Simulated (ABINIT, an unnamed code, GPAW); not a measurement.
# The band gap of SiC

Symmetry: F-43m, No. 216, cubic system. The conventional cell has a = 4.358 Å, b = 4.358 Å, c = 4.358 Å, α = 90.00°, β = 90.00°, γ = 90.00°. Around Si (site symmetry -43m) lie 4 C at 1.89 Å. Around C (site symmetry -43m) lie 4 Si at 1.89 Å.

```csv
rung,level,program and potentials,cutoff (eV),k mesh,core time,chip,band gap (eV),miss (eV),notes
GGA,BLYP,"unnamed code, all-electron LAPW, scalar-relativistic",-,10 × 10 × 10,11 s,Arm Neoverse V1,1.70,-0.72,-
GGA,WC,"GPAW, PAW data sets generated for this functional",800,10 × 10 × 10,-,Arm Neoverse V1,1.27,-1.15,-
GGA,SOGGA,"ABINIT, PseudoDojo NC SR PBEsol v0.4.1 standard",1116,10 × 10 × 10,-,Arm Neoverse V2,1.14,-1.28,potentials made for PBEsol
GGA,WC,"ABINIT, PseudoDojo NC SR PBEsol v0.4.1 standard",1116,10 × 10 × 10,-,Arm Neoverse V1,(a),?,potentials made for PBEsol
GGA,revPBE,"ABINIT, PseudoDojo NC SR PBE v0.4.1 standard",1116,10 × 10 × 10,-,Arm Neoverse V1,1.40,-1.02,potentials made for PBE
```

Times are single runs on shared hosts, so they are rough; meshes, cutoffs and the tasks' sizes weigh on the time. Task: band structure. All rows: no spin polarisation. Gaps are the least found on the k mesh or the band path, and a mesh can miss the band edges. The cell comes from a database and isn't always the measured one. All levels ran on this one cell, unrelaxed unless noted. Meshes are those of the run's cell of 2 atoms unless a note names another. Misses use the values as printed. Runs on faulty files, with rough fits or with known faults for this quantity aren't shown. No row holds spin-orbit coupling.

Measured: 2.42 eV (a printed reference work). The runs are for a static lattice.

Problem. Estimate the value left out from the other rows.

Solution. (a) 1.28 eV, miss -1.14.
